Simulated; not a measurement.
# OsO2 (P4_2/mnm): a single-point run

The task is a single-point run on OsO2 (P4_2/mnm). The structure is shown as the input types it.

Method: DFT PBE+U, scalar-relativistic, plane waves, PAW.

1 further run of the same task is left out (set aside as unsound or not needed). Runs told in other sessions of the task aren't counted.

## 1. Starting point

It takes space group P4_2/mnm (No. 136, tetragonal). The conventional cell has a = 4.545 Å, b = 4.545 Å, c = 3.202 Å, α = 90.00°, β = 90.00°, γ = 90.00°. Os (site symmetry mmm) is surrounded by 6 O at 1.97 to 2.03 Å. Around O (site symmetry m2m) lie 3 Os at 1.97 to 2.03 Å.

Structure file:

```xyz
6
Lattice="4.5452 0.0000 0.0000 0.0000 4.5452 0.0000 0.0000 0.0000 3.2018" Properties=species:S:1:pos:R:3 pbc="T T T"
Os    0.0000    0.0000    0.0000
Os    2.2726    2.2726    1.6009
O     1.3897    1.3897    0.0000
O     0.8829    3.6623    1.6009
O     3.1555    3.1555    0.0000
O     3.6623    0.8829    1.6009
```

## 2. The calculation

input.yaml

```yaml
crystal:
  lattice:
    - [4.5451798426, 1.528e-07, 0.0]
    - [1.528e-07, 4.5451798426, 0.0]
    - [0.0, 0.0, 3.2018383848]
  atoms:
    - { symbol: Os, position: [0.0, 0.0, 0.0], spin: -2.0 }
    - { symbol: Os, position: [0.5, 0.5, 0.5], spin: 2.0 }
    - { symbol: O, position: [0.3057485361, 0.3057485361, 0.0] }
    - { symbol: O, position: [0.1942512848, 0.8057487152, 0.5] }
    - { symbol: O, position: [0.6942514639, 0.6942514639, 0.0] }
    - { symbol: O, position: [0.8057487152, 0.1942512848, 0.5] }
basis:
  ecutwfc: 420
  ecutrho_ratio: 4
kpoints:
  mp_grid: { grid: [6, 6, 8] }
hamiltonian:
  xc: pbe
  hubbard: { sites: [{ species: Os, l: d, u_eff: 2.0 }] }
scf:
  occupations: { method: fixed }
  max_iter: 60
output:
  forces: true
  stress: true
magnetization:
  spin_polarized: true
```

Run with:

```console
$ dft run input.yaml --threads 4 --pin off --max-ram 7168MiB --backend cpu --events-out ev --progress --plain --runs-dir out
```

**Question.** How will this run end, and is anything wrong with its input?

This run ends as converged, with warnings (band overlap at count, metallic iterate). Convergence says nothing about whether the input makes sense.

Look at the input: scf.occupations.method is fixed; scf.occupations.width is missing. The risk: fixed occupations where they can't hold. It still converged here, which does not make the setting sound.

To check: set scf.occupations.method to gaussian and scf.occupations.width to 0.05.

Cost: of two timed runs behind this (inputs of 6 atoms), the shorter took 7.5 s of wall time and the longer 33 s, on 4 threads of Arm Neoverse V2. The hosts were shared, and the program was a development build.
